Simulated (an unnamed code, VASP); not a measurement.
AlCu in VASP and in the unnamed code

The input run.py:

```python
from ase import Atoms
from ase.calculators.vasp import Vasp
from ase.dft.bandgap import bandgap

atoms = Atoms(
    ['Cu', 'Al'],
    cell=[[2.997509, 0.0, 0.0], [0.0, 2.997509, 0.0], [0.0, 0.0, 2.997509]],
    scaled_positions=[[0.5, 0.5, 0.5], [0.0, 0.0, 0.0]],
    pbc=True,
)
calc = Vasp(
    directory='calc',
    xc='pbesol',
    pp='PBE',
    setups='minimal',
    prec='Accurate',
    encut=500,
    ediff=1e-06,
    ismear=0,
    sigma=0.02,
    lreal=False,
    lasph=True,
    nelm=80,
    algo='Fast',
    isif=2,
    lwave=False,
    lcharg=True,
    lelf=True,
    lvhar=True,
    kpts=[9, 9, 9],
    gamma=True,
    nbands=14,
)
atoms.calc = calc

print('energy (eV):', atoms.get_potential_energy())
print('free energy (eV):', atoms.get_potential_energy(force_consistent=True))
print('forces (eV/A):')
print(atoms.get_forces())
print('stress (eV/A^3, Voigt):', atoms.get_stress())
print('Fermi level (eV):', calc.get_fermi_level())
gap, top, bottom = bandgap(calc)
print('band gap (eV):', gap, 'from (spin, k, band)', top, 'to', bottom)
```

Contents of input.yaml:

```yaml
crystal:
  lattice:
    - [2.997509, 0.0, 0.0]
    - [0.0, 2.997509, 0.0]
    - [0.0, 0.0, 2.997509]
  atoms:
    - { symbol: Cu, position: [0.5, 0.5, 0.5] }
    - { symbol: Al, position: [0.0, 0.0, 0.0] }
hamiltonian:
  xc: pbesol
  pseudopotentials: { kind: paw }
kpoints:
  mp_grid: { grid: [9, 9, 9] }
scf:
  occupations: { method: gaussian, width: 0.02 }
output:
  forces: true
  stress: true
  eigenvalues: true
```

The cell comes from a database or a generator and needn't be the stable form of this composition.

Alike in both runs: task single point; functional PBEsol; k mesh 9 × 9 × 9; occupations gaussian, width 0.02 eV; no spin polarisation.

```csv
,VASP,unnamed code
version,VASP 6.6.1,unnamed code
potentials or method,"VASP PAW PBE potentials, release 64 (Cu, Al)",unnamed-code PAW
plane-wave cutoff (eV),500,420
valence electrons in the cell,14,22
```

The unnamed code gave:

```
gap on the k mesh at the Fermi level (eV) : none
pressure (GPa)                            : -4.6
```

Task: Which values does VASP return?

Result: gap on the k mesh at the Fermi level (eV): none; pressure (GPa): -4.4.

A gap of «none» marks a metal or a gap that the smearing closes. The two sets of potentials don't hold the same shells in valence.

Caveats: the PAW data sets were made with another functional, which shifts forces and pressure a little (VASP); the PAW data sets come from PBE, with cores solved anew for the run's functional, which leaves a small shift of forces and pressure (unnamed code).

Time and hardware:

- unnamed code: 0.64 s of wall time on 2 threads of an AMD EPYC 7R13 (Zen 3), started by `dft run input.yaml --threads 2 --pin off --max-ram 5632MiB --backend cpu --events-out ev --progress --plain --runs-dir out`.

Each run was timed once on a shared host, so it is rough. A time includes anything else that the run computed. The unnamed code was a development build.
